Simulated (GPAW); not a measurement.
Crystal: Zn.

```
Zn
1.0
     0.00000    1.96478    1.96478
     1.96478    0.00000    1.96478
     1.96478    1.96478    0.00000
Zn
1
Direct
  0.00000 0.00000 0.00000
```

This isn't the form of Zn at room conditions, which is hcp.

| Quantity | Value |
| --- | --- |
| Program | GPAW 26.7.0 |
| Task | relaxation of cell and atoms |
| Functional | PBEsol |
| Potentials or basis | PAW data sets generated in the run's folder for this functional |
| Cutoff | 600 eV |
| Basis | pw |
| k mesh | 12 × 12 × 12 |
| Occupations | fermi-dirac, width 0.05 eV |
| Spin | no spin polarisation |

At the start: pressure -5.4 GPa; volume 15.17 Å³/atom.

**Question.** Where does the relaxation end?

**Answer.** Over 4 steps the energy falls by 20.2 meV/atom and the volume is 14.08 Å³/atom (-7.2 %); space group Fm-3m (No. 225, to 0.05 Å).

The path:
```csv
step,energy change (eV),largest force (eV/Å),pressure (GPa),volume (Å³)
1,0.0000,0.0000,-5.39,15.17
2,-0.0098,0.0000,-4.05,14.84
3,-0.0200,0.0000,0.65,13.97
4,-0.0202,0.0000,-0.06,14.08
```

Final structure:
```
CELL_PARAMETERS angstrom
0.00000 1.91649 1.91649
1.91649 0.00000 1.91649
1.91649 1.91649 0.00000
ATOMIC_POSITIONS crystal
Zn 0.00000 0.00000 0.00000
```

Caveat: the real-space grid changes only in steps as the cell moves.

Time and hardware: the PBEsol cell relaxation behind this took 35 s on one thread of Arm Neoverse V1. The host was shared, so the time is rough.
